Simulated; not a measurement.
# Si3W5: further runs on the relaxed cell, part 2 of 3

This session takes Si3W5 and sets out to relax it again with other functionals.

DFT PBE, scalar-relativistic, plane waves, PAW. The steps go on from the part before. Steps at another level of theory say so in their titles or inputs.

**3. The cell under PBE+D3(BJ)**

input.yaml: that of step 2 with these lines changed.

```diff
@@ -27,3 +27,4 @@
 hamiltonian:
-  xc: pbesol
+  xc: pbe
+  dispersion: d3bj
 scf:
```

Command:

```
dft run input.yaml --threads 4 --pin off --max-ram 10240MiB --backend cpu --events-out ev --progress --plain --runs-dir out
```

Output:

```text
Warning: RAYON_NUM_THREADS=4 ignored (pool sized by the plan → 4); use --threads N
Engine: dft, x86_64-unknown-linux-gnu
Pseudopotentials: kind: paw
Pseudopotential: Si, paw, valence charge 4, recommended cutoff 420 eV (normal), Si.paw
Pseudopotential: W, paw, valence charge 14, recommended cutoff 420 eV (normal), W.paw
Functional definition: PBE
  parameter kappa = 0.804
  parameter beta = 0.06672455060314922
  exchange = pbe_x(kappa = kappa, mu = beta*pi^2/3)
  correlation = pbe_c(beta = beta)
Crystal: 16 atoms, lattice volume = 232.698 Å³
Basis set: ecut = 420 eV, 4541 PW (Γ), exchange–correlation on 100×100×100 points (8 copies of the dense FFT grid, shifted against one another)
Bands: 99, of which v1, the nominal top of the filled ones, is band 82 counted from 1 (81 counted from 0)
Symmetry: 16 space group operations
Space group: I4/mcm (ITA 140), of the structure as read, at distance tolerance 6.2e-5 Å
k-points: 59 of 512
Non-local potential: Si, projectors of the file, l = 0: 2, l = 1: 2, l = 2: 2
Non-local potential: W, projectors of the file, l = 0: 3, l = 1: 2, l = 2: 2, l = 3: 1
PAW form: soft (Blöchl's): semilocal exchange-correlation on the pseudo side does not see the compensation charge
PAW one-centre angular grid: Si, 110 points (default); XC on 64 Gauss nodes
PAW one-centre angular grid: W, 590 points (default); XC on 64 Gauss nodes
Initial density: superposition of atomic densities (neutral atoms: chi_scale 0, normalization atom), corrected by the library's trained network
Initial wavefunctions: pseudopotential atomic-orbital guess
Functional: x = pbe(κ = 0.804, μ = 0.2195149727645171), c = pbe(β = 0.06672455060314922)
SCF iter   1: F=—  HF=-107675.820529 eV  |F-HF|=—  |Δ(HF+E_count)|=         —  Δρ=6.35e-3  dr2=1.38e-1  ethr=1.77e-3  ⟨swp⟩=6.3  Hψ=23532  notcnv=0
preconditioner: auto → Kerker (q_TF=auto, 2.574 Å⁻¹)  [metal: Δε(μ)=0.011 eV  Ē_g=6.050 eV  σ=0.100 eV  W_gap=0.06  n_scr=54 (ndim 8)  ℏωp=22.3 eV  f_vac=0.000  D(μ)=7.41/eV (n_scr^D=52)]
SCF iter   2: F=—  HF=-107675.803006 eV  |F-HF|=—  |Δ(HF+E_count)|=   1.75e-2  Δρ=3.56e-3  dr2=4.29e-2  ethr=8.44e-5  ⟨swp⟩=1.2  Hψ=6744  notcnv=0
SCF iter   3: F=—  HF=-107675.796617 eV  |F-HF|=—  |Δ(HF+E_count)|=   6.39e-3  Δρ=4.57e-4  dr2=5.23e-4  ethr=2.62e-5  ⟨swp⟩=2.0  Hψ=7136  notcnv=0
SCF iter   4: F=—  HF=-107675.796555 eV  |F-HF|=—  |Δ(HF+E_count)|=   6.23e-5  Δρ=1.13e-4  dr2=4.47e-5  ethr=3.19e-7  ⟨swp⟩=2.0  Hψ=7862  notcnv=0
SCF iter   5: F=—  HF=-107675.796703 eV  |F-HF|=—  |Δ(HF+E_count)|=   1.49e-4  Δρ=2.17e-5  dr2=1.59e-6  ethr=2.72e-8  ⟨swp⟩=2.0  Hψ=6978  notcnv=0
SCF iter   6: F=—  HF=-107675.796703 eV  |F-HF|=—  |Δ(HF+E_count)|=   1.78e-7  Δρ=4.10e-6  dr2=1.03e-7  ethr=6.10e-11  ⟨swp⟩=11.1  Hψ=27161  notcnv=0
SCF iter   7: F=-107675.796703 eV  HF=-107675.796703 eV  |F-HF|=1.15e-9  |Δ(HF+E_count)|=   1.67e-8  Δρ=7.95e-7  dr2=1.88e-9  ethr=6.10e-11  ⟨swp⟩=4.1  Hψ=17369  notcnv=0
SCF 1 converged in 7 iterations: F = -107675.796703 eV  dr2 = 1.88e-9
relax step   1: F+E_penalty+E_count = -107675.79670284 eV  Δ(F+E_penalty+E_count) = +0.000e0 eV  max|allowed force component| = 2.791e-3 eV/Å  Δτ_max = 0.0000 Å  P = -7.142 GPa  Ω = 232.698 Å³  (7 SCF iters, dr2 threshold 1.00e-7 eV, accepted)
Crystal: 16 atoms, lattice volume = 218.887 Å³
Basis set: ecut = 420 eV, 4241 PW (Γ), exchange–correlation on 100×100×100 points (8 copies of the dense FFT grid, shifted against one another)
Initial density: handed on by an earlier stage of this run
Initial wavefunctions: those handed on with the density
iter 1 solved again at ethr=8.31e-6 eV; its pass at ethr=3.10e-3 eV (dr2=1.36e-2 eV) is discarded
SCF iter   1: F=—  HF=-107675.664581 eV  |F-HF|=—  |Δ(HF+E_count)|=         —  Δρ=2.88e-3  dr2=1.37e-2  ethr=8.31e-6  ⟨swp⟩=1.2  Hψ=31364  notcnv=0
preconditioner: auto → Kerker (q_TF=auto, 2.600 Å⁻¹)  [metal: Δε(μ)=0.011 eV  Ē_g=6.414 eV  σ=0.100 eV  W_gap=0.06  n_scr=54 (ndim 8)  ℏωp=23.0 eV  f_vac=0.000  D(μ)=7.06/eV (n_scr^D=52)]
SCF iter   2: F=—  HF=-107675.662040 eV  |F-HF|=—  |Δ(HF+E_count)|=   2.54e-3  Δρ=1.73e-3  dr2=5.66e-3  ethr=8.31e-6  ⟨swp⟩=1.0  Hψ=5841  notcnv=0
SCF iter   3: F=—  HF=-107675.660925 eV  |F-HF|=—  |Δ(HF+E_count)|=   1.12e-3  Δρ=1.81e-4  dr2=1.49e-4  ethr=3.45e-6  ⟨swp⟩=2.4  Hψ=9151  notcnv=0
SCF iter   4: F=—  HF=-107675.661063 eV  |F-HF|=—  |Δ(HF+E_count)|=   1.38e-4  Δρ=3.06e-5  dr2=2.02e-6  ethr=9.10e-8  ⟨swp⟩=2.0  Hψ=8038  notcnv=0
iter 5 did not close the SCF: its close was put off for the readings that it lacked (scf_convergence_deferred on its scf_iter line)
SCF iter   5: F=-107675.661062 eV  HF=-107675.661062 eV  |F-HF|=1.15e-7  |Δ(HF+E_count)|=   3.33e-7  Δρ=5.84e-6  dr2=1.55e-7  ethr=1.23e-9  ⟨swp⟩=2.0  Hψ=8357  notcnv=0
SCF iter   6: F=-107675.661062 eV  HF=-107675.661062 eV  |F-HF|=1.08e-9  |Δ(HF+E_count)|=   2.69e-8  Δρ=9.70e-7  dr2=1.94e-9  ethr=9.45e-11  ⟨swp⟩=3.8  Hψ=18358  notcnv=0
SCF 2 converged in 6 iterations: F = -107675.661062 eV  dr2 = 1.94e-9
relax step   2: F+E_penalty+E_count = -107675.66106218 eV  Δ(F+E_penalty+E_count) = +1.356e-1 eV  max|allowed force component| = 4.213e-1 eV/Å  Δτ_max = 0.0168 Å  P = +10.802 GPa  Ω = 218.887 Å³  energy of the carried Pulay correction = +5.318e-3 eV  (6 SCF iters, dr2 threshold 1.60e-6 eV, rejected (line search))
Crystal: 16 atoms, lattice volume = 226.990 Å³
Basis set: ecut = 420 eV, 4397 PW (Γ), exchange–correlation on 100×100×100 points (8 copies of the dense FFT grid, shifted against one another)
iter 1 solved again at ethr=9.20e-6 eV; its pass at ethr=3.10e-3 eV (dr2=1.51e-2 eV) is discarded
SCF iter   1: F=—  HF=-107675.940357 eV  |F-HF|=—  |Δ(HF+E_count)|=         —  Δρ=2.21e-3  dr2=1.45e-2  ethr=9.20e-6  ⟨swp⟩=2.1  Hψ=28914  notcnv=0
preconditioner: auto → Kerker (q_TF=auto, 2.584 Å⁻¹)  [metal: Δε(μ)=0.022 eV  Ē_g=6.193 eV  σ=0.100 eV  W_gap=0.12  n_scr=54 (ndim 8)  ℏωp=22.6 eV  f_vac=0.000  D(μ)=7.30/eV (n_scr^D=52)]
SCF iter   2: F=—  HF=-107675.938746 eV  |F-HF|=—  |Δ(HF+E_count)|=   1.61e-3  Δρ=1.33e-3  dr2=6.35e-3  ethr=8.84e-6  ⟨swp⟩=1.0  Hψ=5841  notcnv=0
SCF iter   3: F=—  HF=-107675.937683 eV  |F-HF|=—  |Δ(HF+E_count)|=   1.06e-3  Δρ=1.45e-4  dr2=1.17e-4  ethr=3.87e-6  ⟨swp⟩=2.0  Hψ=7728  notcnv=0
SCF iter   4: F=—  HF=-107675.937658 eV  |F-HF|=—  |Δ(HF+E_count)|=   2.51e-5  Δρ=2.71e-5  dr2=2.17e-6  ethr=7.15e-8  ⟨swp⟩=2.0  Hψ=8288  notcnv=0
SCF iter   5: F=—  HF=-107675.937830 eV  |F-HF|=—  |Δ(HF+E_count)|=   1.73e-4  Δρ=5.72e-6  dr2=8.99e-8  ethr=1.32e-9  ⟨swp⟩=2.0  Hψ=8399  notcnv=0
SCF iter   6: F=—  HF=-107675.937830 eV  |F-HF|=—  |Δ(HF+E_count)|=   1.43e-8  Δρ=9.61e-7  dr2=1.93e-9  ethr=5.48e-11  ⟨swp⟩=2.0  Hψ=8391  notcnv=0
SCF iter   7: F=-107675.937830 eV  HF=-107675.937830 eV  |F-HF|=1.46e-11  |Δ(HF+E_count)|=  3.78e-10  Δρ=1.64e-7  dr2=4.56e-11  ethr=1.00e-12  ⟨swp⟩=6.6  Hψ=24674  notcnv=0
SCF 3 converged in 7 iterations: F = -107675.937830 eV  dr2 = 4.56e-11
relax step   3: F+E_penalty+E_count = -107675.93783029 eV  Δ(F+E_penalty+E_count) = -1.411e-1 eV  max|allowed force component| = 3.648e-2 eV/Å  Δτ_max = 0.0011 Å  P = -0.514 GPa  Ω = 226.990 Å³  energy of the carried Pulay correction = +2.159e-3 eV  (7 SCF iters, accepted)
[... 13 lines left out ...]
relax step   4: F+E_penalty+E_count = -107675.93903286 eV  Δ(F+E_penalty+E_count) = -1.203e-3 eV  max|allowed force component| = 2.895e-3 eV/Å  Δτ_max = 0.0024 Å  P = -0.004 GPa  Ω = 226.568 Å³  energy of the carried Pulay correction = +2.321e-3 eV  (6 SCF iters, dr2 threshold 7.21e-7 eV, accepted)
Initial wavefunctions: pseudopotential atomic-orbital guess (no wavefunctions were taken with the density)
iter 1 solved again at ethr=2.30e-7 eV; its pass at ethr=3.10e-3 eV (dr2=3.78e-4 eV) is discarded
SCF iter   1: F=—  HF=-107675.936594 eV  |F-HF|=—  |Δ(HF+E_count)|=         —  Δρ=6.40e-5  dr2=1.32e-6  ethr=2.30e-7  ⟨swp⟩=3.5  Hψ=37506  notcnv=0
preconditioner: auto → Kerker (q_TF=auto, 2.585 Å⁻¹)  [metal: Δε(μ)=0.028 eV  Ē_g=6.201 eV  σ=0.100 eV  W_gap=0.15  n_scr=54 (ndim 8)  ℏωp=22.6 eV  f_vac=0.000  D(μ)=7.22/eV (n_scr^D=52)]
SCF iter   2: F=—  HF=-107675.936756 eV  |F-HF|=—  |Δ(HF+E_count)|=   1.61e-4  Δρ=3.35e-5  dr2=3.55e-7  ethr=8.06e-10  ⟨swp⟩=2.7  Hψ=10828  notcnv=0
SCF iter   3: F=—  HF=-107675.936756 eV  |F-HF|=—  |Δ(HF+E_count)|=   1.48e-7  Δρ=1.98e-6  dr2=1.72e-9  ethr=2.16e-10  ⟨swp⟩=2.3  Hψ=8884  notcnv=0
SCF iter   4: F=—  HF=-107675.936756 eV  |F-HF|=—  |Δ(HF+E_count)|=  7.13e-10  Δρ=3.86e-7  dr2=1.87e-10  ethr=1.05e-12  ⟨swp⟩=2.1  Hψ=8325  notcnv=0
iter 5 did not close the SCF: its close was put off for the readings that it lacked (scf_convergence_deferred on its scf_iter line)
SCF iter   5: F=-107675.936756 eV  HF=-107675.936756 eV  |F-HF|=0.00e0  |Δ(HF+E_count)|=  2.91e-11  Δρ=6.50e-8  dr2=6.19e-12  ethr=1.00e-12  ⟨swp⟩=1.0  Hψ=5841  notcnv=0
iter 6 did not close the SCF: its close was put off for the readings that it lacked (scf_convergence_deferred on its scf_iter line)
SCF iter   6: F=-107675.936756 eV  HF=-107675.936756 eV  |F-HF|=5.82e-11  |Δ(HF+E_count)|=    0.00e0  Δρ=1.00e-8  dr2=2.74e-13  ethr=1.00e-12  ⟨swp⟩=1.0  Hψ=5841  notcnv=0
iter 7 did not close the SCF: its close was put off for the readings that it lacked (scf_convergence_deferred on its scf_iter line)
SCF iter   7: F=-107675.936756 eV  HF=-107675.936756 eV  |F-HF|=0.00e0  |Δ(HF+E_count)|=  5.82e-11  Δρ=3.46e-9  dr2=4.88e-14  ethr=1.00e-12  ⟨swp⟩=1.0  Hψ=5841  notcnv=0
iter 8 did not close the SCF: its close was put off for the readings that it lacked (scf_convergence_deferred on its scf_iter line)
SCF iter   8: F=-107675.936756 eV  HF=-107675.936756 eV  |F-HF|=0.00e0  |Δ(HF+E_count)|=  5.82e-11  Δρ=8.48e-10  dr2=1.00e-15  ethr=1.00e-12  ⟨swp⟩=1.0  Hψ=5841  notcnv=0
SCF iter   9: F=-107675.936756 eV  HF=-107675.936756 eV  |F-HF|=5.82e-11  |Δ(HF+E_count)|=  7.28e-11  Δρ=2.91e-10  dr2=1.63e-16  ethr=1.00e-12  ⟨swp⟩=1.6  Hψ=12878  notcnv=0
SCF 5 converged in 9 iterations: F = -107675.936756 eV  dr2 = 1.63e-16
relax step   5: F+E_penalty+E_count = -107675.93675574 eV  Δ(F+E_penalty+E_count) = +2.277e-3 eV  max|allowed force component| = 2.869e-3 eV/Å  Δτ_max = 0.0000 Å  P = -0.007 GPa  Ω = 226.568 Å³  stress off target by 1.63e-2 GPa  SCF on the basis re-selected at this cell (its energy is not comparable with the rows above)  (9 SCF iters)
basis re-selected at this cell: Δ(F+E_penalty+E_count) = +2.277e-3 eV, ΔP = -0.003 GPa vs the last step (what re-selecting the basis moved, of the pressure what is left beyond the Pulay correction that the steps carried, after the strain that the cell walked since its last selection, with what the two solves' SCF thresholds leave and, on support functions, any second-order correction that the steps lacked; it is no measure of the basis error at this ecutwfc). This SCF's stress stands 1.63e-2 GPa from its target on what of the cell is left free (relax.cell.stress_tol is 5.00e-2 GPa) and its largest allowed force component is 2.87e-3 eV/Å (relax.f_tol is 5.00e-3 eV/Å): within both
SCF converged after 9 iterations
Free energy (F): -107675.936756 eV
Harris-Foulkes:  -107675.936756 eV  (|F-HF|=5.82e-11)
Internal energy: -107675.900637 eV  (E = F + TS)
E sigma→0 (E₀):  -107675.918696 eV
Entropy (-TS):   -0.036119 eV (-2.257 meV/atom)
Fermi energy:    20.273984 eV
--- Per-component energies (eV) ---
  E_band       = -848.281063
  E_kinetic    = 4798.835398
  E_local      = -7579.119232  (includes V_loc(G=0)·N_el)
  E_nonlocal   = 159.840275
  E_hartree    = 2870.071980
  E_xc         = -3021.522607
  E_vxc        = -2696.812048  (∫ρ·V_xc dr)
  E_paw        = -88706.103862  (= ΣΔE_a)
  E_vpaw       = -1271.168818  (= ΣTr[D̂ρ^β])
  E_aug_tail   = -0.000598  (compensation charges beyond the density's cutoff)
  E_ewald      = -16187.612650
  E_disp       = -10.289340  (pairwise vdW)
  E_smearing   = -0.036119  (= −TS)
  E_closure    = -0.000000  (closes the sum)
  Σ components = -107675.936756   (vs F -107675.936756, Δ=0.00e0)
--- Forces (eV/Å), atoms counted from 1 ---
  atom   1  Si    -0.00000000     0.00000000     0.00000000
  atom   2  Si    -0.00000000     0.00000000     0.00000000
  atom   3  Si     0.00065879    -0.00065879     0.00000000
  atom   4  Si    -0.00065879    -0.00065879     0.00000000
  atom   5  Si     0.00065879     0.00065879     0.00000000
  atom   6  Si    -0.00065879     0.00065879     0.00000000
  atom   7  W      0.00199089     0.00286884     0.00000000
  atom   8  W     -0.00199089    -0.00286884     0.00000000
  atom   9  W      0.00000000     0.00000000     0.00000000
  atom  10  W      0.00000000     0.00000000     0.00000000
  atom  11  W     -0.00286884     0.00199089     0.00000000
  atom  12  W      0.00286884    -0.00199089     0.00000000
  atom  13  W      0.00199089    -0.00286884     0.00000000
  atom  14  W     -0.00286884    -0.00199089     0.00000000
  atom  15  W      0.00286884     0.00199089    -0.00000000
  atom  16  W     -0.00199089     0.00286884     0.00000000
  max |Σ_I F_I| component: 1.30e-17 eV/Å
--- Stress (GPa, compression-positive) ---
       -0.002075       0.000000       0.000000
        0.000000      -0.002075      -0.000000
        0.000000      -0.000000      -0.016258
  P = ⅓ Tr σ = -0.0068 GPa (-0.068 kbar)
--- Band table (eV; the first three rows and the last of 59) ---
  k-point 0: bands = ["-53.9130", "-53.8850", "-53.8850", "-53.8621", "-53.8621", "-53.8580", "-53.8426", "-53.8426", "-53.8299", "-53.6579", "-19.3298", "-18.4840", "-18.4840", "-18.4799", "-18.4784", "-18.4735", "-18.4735", "-18.3878", "-18.3254", "-18.3035", "-18.3035", "-18.2473", "-18.2029", "-18.1998", "-18.1439", "-18.1439", "-18.0581", "-18.0337", "-18.0337", "-18.0170", "-17.9782", "-17.9782", "-17.9669", "-17.9137", "-17.9137", "-17.8984", "-17.8888", "-17.8888", "-17.8670", "-17.1025", "7.3333", "9.5816", "10.6480", "10.8912", "10.8912", "12.7636", "12.8517", "12.8517", "13.0510", "13.2761", "14.6415", "14.7040", "14.9294", "14.9294", "15.1287", "15.1581", "15.2062", "15.2062", "15.8442", "15.8442", "15.9301", "15.9301", "16.0964", "16.2614", "16.3529", "16.6047", "16.7724", "16.7724", "17.2972", "17.3137", "17.7082", "17.7082", "17.8272", "18.0221", "18.1199", "18.7855", "18.7855", "19.5107", "19.8347", "19.8347", "20.6125", "20.6490", "20.6490", "20.8523", "21.2731", "21.4606", "21.4606", "21.5622", "21.6031", "22.1211", "22.4658", "22.7755", "22.7895", "22.7895", "22.8567", "22.9821", "22.9821", "23.3799", "23.3888"]
  k-point 1: bands = ["-53.9123", "-53.8863", "-53.8845", "-53.8622", "-53.8616", "-53.8593", "-53.8423", "-53.8418", "-53.8299", "-53.6579", "-19.3298", "-18.5011", "-18.4963", "-18.4800", "-18.4729", "-18.4576", "-18.4542", "-18.3880", "-18.3330", "-18.3132", "-18.2982", "-18.2510", "-18.2018", "-18.1986", "-18.1428", "-18.1426", "-18.0587", "-18.0313", "-18.0283", "-18.0230", "-17.9873", "-17.9736", "-17.9606", "-17.9137", "-17.9114", "-17.9109", "-17.8925", "-17.8808", "-17.8642", "-17.1025", "7.3910", "9.5294", "10.4490", "10.9071", "10.9830", "12.7374", "12.7478", "12.9874", "13.0847", "13.3269", "14.5348", "14.6887", "14.8789", "14.9509", "15.0129", "15.1327", "15.2928", "15.4356", "15.7542", "15.8430", "15.9073", "15.9414", "16.1035", "16.2265", "16.4704", "16.6123", "16.7517", "16.9305", "17.2960", "17.4630", "17.6750", "17.7044", "17.8289", "18.0515", "18.1674", "18.7223", "18.8015", "19.4310", "19.7421", "19.8675", "20.5068", "20.5855", "20.6641", "20.8477", "21.2112", "21.2541", "21.3964", "21.6547", "21.7200", "22.1508", "22.3892", "22.5255", "22.6881", "22.7614", "22.8147", "22.9576", "23.1252", "23.1374", "23.3859"]
  k-point 2: bands = ["-53.9104", "-53.8895", "-53.8832", "-53.8625", "-53.8622", "-53.8605", "-53.8419", "-53.8403", "-53.8298", "-53.6579", "-19.3297", "-18.5124", "-18.5110", "-18.4714", "-18.4699", "-18.4361", "-18.4345", "-18.3882", "-18.3444", "-18.3318", "-18.3027", "-18.2499", "-18.2019", "-18.1992", "-18.1392", "-18.1333", "-18.0619", "-18.0345", "-18.0242", "-18.0219", "-17.9997", "-17.9657", "-17.9546", "-17.9258", "-17.9137", "-17.9061", "-17.8998", "-17.8760", "-17.8581", "-17.1026", "7.5547", "9.3273", "10.2336", "10.9446", "11.0207", "12.5881", "12.7111", "13.0602", "13.2680", "13.4289", "14.3835", "14.6228", "14.7590", "14.9981", "15.0725", "15.1696", "15.3786", "15.5186", "15.6397", "15.8281", "15.9738", "15.9844", "16.0695", "16.1208", "16.6462", "16.6718", "16.8829", "17.2931", "17.3024", "17.6276", "17.6958", "17.7035", "17.8354", "18.1134", "18.2991", "18.5470", "18.8410", "19.3054", "19.5648", "19.8705", "20.2141", "20.4422", "20.7219", "20.8235", "20.9281", "20.9503", "21.4369", "21.6379", "21.8444", "22.0739", "22.0798", "22.3097", "22.4705", "22.6155", "22.8347", "22.9783", "23.2312", "23.3105", "23.4392"]
  k-point 58: bands = ["-53.8997", "-53.8907", "-53.8907", "-53.8742", "-53.8613", "-53.8589", "-53.8371", "-53.8371", "-53.8305", "-53.6579", "-19.3295", "-18.5343", "-18.4778", "-18.4778", "-18.4547", "-18.4547", "-18.3852", "-18.3681", "-18.3681", "-18.3529", "-18.3372", "-18.2323", "-18.2113", "-18.1817", "-18.1288", "-18.1288", "-18.0753", "-18.0628", "-18.0041", "-18.0041", "-18.0005", "-18.0005", "-17.9986", "-17.9145", "-17.9009", "-17.9009", "-17.8902", "-17.8902", "-17.8328", "-17.1027", "8.2836", "9.5079", "9.5079", "10.0316", "10.7135", "12.4570", "12.8457", "13.1486", "13.3172", "13.3172", "14.2657", "14.4530", "14.8510", "14.9062", "14.9062", "15.6240", "15.6536", "15.6536", "16.1431", "16.1431", "16.4641", "16.5158", "16.7257", "16.8479", "16.8479", "16.8597", "17.0692", "17.0692", "17.1225", "17.2699", "17.2699", "17.8208", "18.0046", "18.4444", "18.6030", "18.9362", "18.9362", "19.0556", "19.2481", "19.3372", "19.3372", "19.9223", "20.3508", "20.3751", "20.3751", "20.6191", "20.6191", "21.0801", "21.0955", "21.2227", "21.5018", "22.7463", "22.7463", "22.9257", "22.9257", "23.0137", "23.2078", "23.7154", "23.8361"]
--- Relaxed structure (4 steps of the walk, 3 accepted, 1 SCFs on fresh bases) ---
  F+E_penalty+E_count = -107675.93675574 eV   max|allowed force component| = 2.869e-3 eV/Å   (the final SCF, on the basis selected at the relaxed cell)
  cell:  # Å, volume = 226.5675 Å³
    - [-4.795956840677196, 4.795956840677196, 2.462561749847771]
    - [4.795956840677196, -4.795956840677196, 2.462561749847771]
    - [4.795956840677196, 4.795956840677196, -2.462561749847771]
  atoms:
    - { symbol: Si, position: [0.25, 0.25, -1.751821026722497e-21] }
    - { symbol: Si, position: [0.75, 0.75, -1.7518210267225397e-21] }
    - { symbol: Si, position: [0.6680833449774908, 0.831916655022509, 0.5] }
    - { symbol: Si, position: [0.16808334497749097, 0.6680833449774909, 0.8361666899549819] }
    - { symbol: Si, position: [0.831916655022509, 0.331916655022509, 0.16383331004501803] }
    - { symbol: Si, position: [0.33191665502250906, 0.16808334497749097, 0.5] }
    - { symbol: W, position: [0.2763315257930905, 0.42460022198195385, 0.7009317477750443] }
    - { symbol: W, position: [0.7236684742069095, 0.5753997780180462, 0.29906825222495564] }
    - { symbol: W, position: [0.25000000000000006, 0.75, 0.5] }
    - { symbol: W, position: [0.75, 0.25000000000000006, 0.5] }
    - { symbol: W, position: [0.42460022198195385, 0.7236684742069095, 0.14826869618886332] }
    - { symbol: W, position: [0.575399778018046, 0.27633152579309045, 0.8517313038111365] }
    - { symbol: W, position: [0.22366847420690955, 0.9246002219819538, 0.1482686961888634] }
    - { symbol: W, position: [0.07539977801804615, 0.2236684742069095, 0.29906825222495564] }
    - { symbol: W, position: [0.9246002219819537, 0.7763315257930903, 0.7009317477750443] }
    - { symbol: W, position: [0.7763315257930904, 0.0753997780180461, 0.8517313038111365] }
```

Run time: 4 min. Hardware: 4 threads of Intel Xeon at 2.50GHz (Skylake/Cascade Lake), shared host; peak memory 1.5 GiB.

Relaxation path:

```
step  energy from step 1 (eV/cell)  largest force component (eV/Å)  pressure (GPa)  volume (Å³)
   1                        0.0000                          0.0028           -7.14       232.70
   2                        0.1356                          0.4213           10.80       218.89
   3                       -0.1411                          0.0365           -0.51       226.99
   4                       -0.1423                          0.0029            0.00       226.57
   5                       -0.1401                          0.0029           -0.01       226.57
```

Step 1 is the start. Step 5 repeats the geometry before it on a plane-wave basis chosen anew for that cell, so its energy need not be comparable with the rows above. Step 2 was tried and not accepted.

Lengths and angles in the start's conventional setting:

|  | before | after | change |
| --- | --- | --- | --- |
| a (Å) | 9.670 | 9.592 | -0.8 % |
| b (Å) | 9.670 | 9.592 | -0.8 % |
| c (Å) | 4.977 | 4.925 | -1.0 % |
| volume (Å³/atom) | 14.54 | 14.16 | -2.6 % |
| shortest distance (Å) | 2.488 | 2.463 | -1.0 % |
| space group (0.01 Å) | I4/mcm | I4/mcm | same |

Forces and stress were held to the start's 16 operations: a distortion of lower symmetry was not tested.

(Continued in part 3 of 3.)
